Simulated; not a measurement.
Runs of the program on VIr. Symmetry: P4/mmm, No. 123, tetragonal system. The conventional cell has a = 2.770 Å, b = 2.770 Å, c = 3.651 Å, α = 90.00°, β = 90.00°, γ = 90.00°. Ir (site symmetry 4/mmm) is surrounded by 8 V at 2.68 Å and 4 Ir at 2.77 Å. V (site symmetry 4/mmm) has 8 Ir at 2.68 Å and 4 V at 2.77 Å as nearest neighbours.

```csv
level,pressure (GPa),moment (μB),relaxed volume (Å³/atom)
BLYP,0.0,(a),14.49
revPBE,0.0,0.34,(b)
PBEsol,0.0,0.00,13.46
RPBE,0.0,0.38,14.14
LDA,0.0,0.00,13.18
```

Alike in all rows: task relaxation of cell and atoms; potentials or basis all-electron LAPW, scalar-relativistic; spin collinear, ferromagnetic start; cell relaxed; k mesh 7 × 7 × 5; smearing fermi-dirac 0.05 eV; basis error allowed 0.001 eV/atom.

Q: Estimate the missing entries.

A: (a) 0.21; (b) 14.07.

Caveats: the k mesh is thin for a metal, which can move the energy by tens of meV per atom; the starting moments weren't kept (some runs).

Runs at the PBE level aren't shown here.

Timing: 5 timed runs behind this (inputs of 2 atoms) took 60 to 75 s of wall time each (median 67 s), on 2 threads of Arm Neoverse V1. Among them: RPBE cell relaxation, 60 s; PBEsol cell relaxation, 75 s. The times give a sense of scale, and aren't a controlled comparison. The hosts were shared, and the program was a development build.
